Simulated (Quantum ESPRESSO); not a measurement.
Runs of Quantum ESPRESSO 7.5 on TiW. It takes space group Cmmm (No. 65, orthorhombic). The conventional cell has a = 3.187 Å, b = 4.509 Å, c = 4.468 Å, α = 90.00°, β = 90.00°, γ = 90.00°. W (site symmetry mmm) has 4 Ti at 2.74 Å and 4 W at 2.76 Å as nearest neighbours. Around Ti (site symmetry mmm) lie 4 W at 2.74 Å and 4 Ti at 2.76 Å. The cell comes from a database or a generator and needn't be the stable form of this composition.

| task | level | potentials or basis | cell | form of the LDA correlation | gap on the mesh (eV) | pressure (GPa) | V0 of scaled cells (Å³/atom) | B0 (GPa) |
| --- | --- | --- | --- | --- | --- | --- | --- | --- |
| single point | PBEsol | GBRV 1.5 PBEsol | as given | - | none | -5.2 | - | - |
| equation of state | PBEsol | GBRV 1.5 PBEsol | as given | - | - | - | 15.65 | 210 |
| single point | PBEsol | GBRV 1.5 PBEsol | atoms moved at random, drawn with an rms of 0.05 Å | - | none | -4.7 | - | - |
| equation of state | LDA | GBRV 1.5 LDA | as given | PZ81 | - | - | 15.25 | (a) |
| band structure | PBEsol | GBRV 1.5 PBEsol | as given | - | none | -5.2 | - | - |

Alike in all rows: no spin polarisation; k mesh 10 × 10 × 6; cutoff (eV) 762; smearing fermi-dirac 0.05 eV.

Question: Fill in the values left out.

Answer: (a) 220.

Caveats: the cell was scaled at fixed shape and fractional positions, which overstates the stiffness of a crystal with free parameters, most of all of layers and chains (some runs); spin-orbit coupling is left out, which moves the levels of the heavy elements (some runs).

A k mesh can miss the band edges, and the runs leave out spin-orbit coupling on W.

A gap of «none» marks a metal or a gap under the smearing width.

Wall times with 2 atoms in the input: PBEsol band structure, 32 s; PBEsol single point (2 runs), 28 to 53 s each; PBEsol equation of state, 3 min; LDA equation of state, 3.1 min. They ran on 2 MPI ranks of Intel Xeon 6975P-C (Granite Rapids). Launch command of the longest: `OMP_NUM_THREADS=1 mpirun -n 2 pw.x -nk 2 -in pw.in > pw.out`. The times give a sense of scale, and aren't a controlled comparison. The hosts were shared, so the times are rough.
